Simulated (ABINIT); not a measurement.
AlAs:

```
As Al
1.0
     0.00000    2.83040    2.83040
     2.83040    0.00000    2.83040
     2.83040    2.83040    0.00000
As Al
1 1
Direct
  0.75000 0.75000 0.75000
  0.00000 0.00000 0.00000
```

Base run:

```yaml
Program: ABINIT 10.8.3 (patched build)
Functional: HSE06
Potentials_or_basis: SG15 NC PBE v1.2
Cutoff: 816 eV
k_mesh: 6 × 6 × 6
Occupations: fermi-dirac, width 0.05 eV
Spin: no spin polarisation
```

Its results: band gap on the k mesh 2.89 eV, indirect (least direct gap 3.84 eV).

**Question.** The run is repeated on the same cell with these changes: share of exact exchange from 0.5 to 0.35. What comes out?

**Answer.** Band gap on the k mesh 2.45 eV, indirect (least direct gap 3.29 eV).

Caveats: exact exchange is summed on a coarse mesh, which widens gaps by tenths of an eV; Libxc's HSE differs a little from that of other programs.

A k mesh can miss the band edges.

Of two timed runs behind this (HSE06 single point; inputs of 2 atoms), the shorter took 9.9 min of wall time and the longer 11 min, on 4 MPI ranks of Arm Neoverse V1. Launch command: `mpirun --bind-to none -np 4 abinit run.abi > log 2>&1`. The hosts were shared with other jobs.
